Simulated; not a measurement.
# AlGaN2: energy along a strain

AlGaN2, P3m1, a = 3.172 Å, c = 5.143 Å. The structure is a Materials Project entry; whether it is the stable form wasn't checked. The program: PBE, PAW, 420 eV, Γ-centred 12×12×6 mesh on 4 atoms, Gaussian smearing 0.05 eV; no spin polarisation. Cell vectors (Å): 3.172 0.000 0.000; -1.586 2.747 0.000; 0.000 0.000 5.143. The cell is strained by x per cent times the pattern (0 0 0 0 1 0) in the order xx yy zz yz xz xy (engineering shears), with fractional coordinates held. y is the free energy over the start, V0 = 11.205 Å³/atom. Symmetry makes y even in x.

| x (%) | y (meV/atom) |
| --- | --- |
| -4.00 | 6.17 |
| -2.00 | 1.54 |
| 0.00 | 0.00 |
| 0.50 | 0.09 |
| 1.00 | 0.38 |
| 1.50 | ? |
| 2.50 | 2.41 |
| 3.00 | 3.47 |
| 3.50 | 4.72 |

Task: Fit y = c2 x² + c4 x⁴ to the other rows, get the stiffness along the pattern, and predict the missing energy.

Result: Least squares on the rows shown. y = 0.3851 x² + 3.350×10⁻⁵ x⁴. The clamped-ion stiffness p·C·p = 2 × 3.851 eV × 160.2 / 11.205 Å³ = 110 GPa, which is C55 in these axes. At x = 1.50 the fit asked for gives 0.87 meV/atom. The run gave 0.86 meV/atom, so the fit is 0.01 meV/atom too high, a small miss on the scale of the series.

Cost: 9 runs of about 2.1 core-minutes in all, on Intel Xeon 6975P-C (Granite Rapids) (shared hosts).